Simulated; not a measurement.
Wanted: the native input for a run.

```yaml
Task: band structure
Functional: PBEsol
Potentials_or_basis: all-electron PAW datasets made for the crystal
Cutoff: 400 eV (chosen from the basis error)
k_mesh: 9 × 9 × 4
Occupations: fermi-dirac, width 0.05 eV
Spin: no spin polarisation
```

The system is TaSe2.

```
Ta Se
1.0
     3.50985    0.00000    0.00000
    -1.75492    3.03962    0.00000
     0.00000    0.00000    6.59960
Ta Se
1 2
Direct
  0.00000 0.00000 0.00000
  0.33333 0.66667 0.24661
  0.66667 0.33333 0.75339
```

The cell is a database's computed one.

One way to write it, as run:

input.yaml

```yaml
crystal:
  lattice:
    - [3.5098476785, 0.0, 0.0]
    - [-1.7549238393, 3.039617253, 0.0]
    - [0.0, 0.0, 6.59959885]
  atoms:
    - { symbol: Ta, position: [0.0, 0.0, 0.0] }
    - { symbol: Se, position: [0.3333333333, 0.6666666667, 0.24660727] }
    - { symbol: Se, position: [0.6666666667, 0.3333333333, 0.75339273] }
kpoints:
  mp_grid: { grid: [9, 9, 4] }
  band_path:
    path:
      - [0.0, 0.0, 0.0]
      - [0.5, 0.0, 0.0]
      - [0.3333333333, 0.3333333333, 0.0]
      - [0.0, 0.0, 0.0]
      - [0.0, 0.0, 0.5]
      - [0.5, 0.0, 0.5]
      - [0.3333333333, 0.3333333333, 0.5]
      - [0.0, 0.0, 0.5]
    npoints: 8
scf:
  occupations: { method: fermi_dirac, width: 0.05 }
hamiltonian:
  xc: pbesol
  pseudopotentials: { kind: all_electron, datasets: crystal }
output:
  forces: true
  stress: true
  eigenvalues: true
```

Potentials or basis: all-electron PAW datasets made for the crystal.

Launch:

```sh
$ dft run input.yaml --threads 2 --pin off --max-ram 8192MiB --backend cpu --events-out ev --progress --plain --runs-dir out
```

Results of the run:

| Item | Value |
| --- | --- |
| Pressure | -2.6 GPa |
| Largest force | 0.026 eV/Å |
| Band gap along the path | none (metal or under the smearing width) |

Caveat: spin-orbit coupling is left out, which moves the levels of the heavy elements; this functional lacks dispersion, which binds the layers, so the pressure and a relaxed spacing across them are unreliable.

Wall time 71 s on 2 threads of Intel(R) Xeon(R) Processor @ 2.50GHz (Skylake/Cascade Lake) (shared host), peak memory 1.1 GiB.
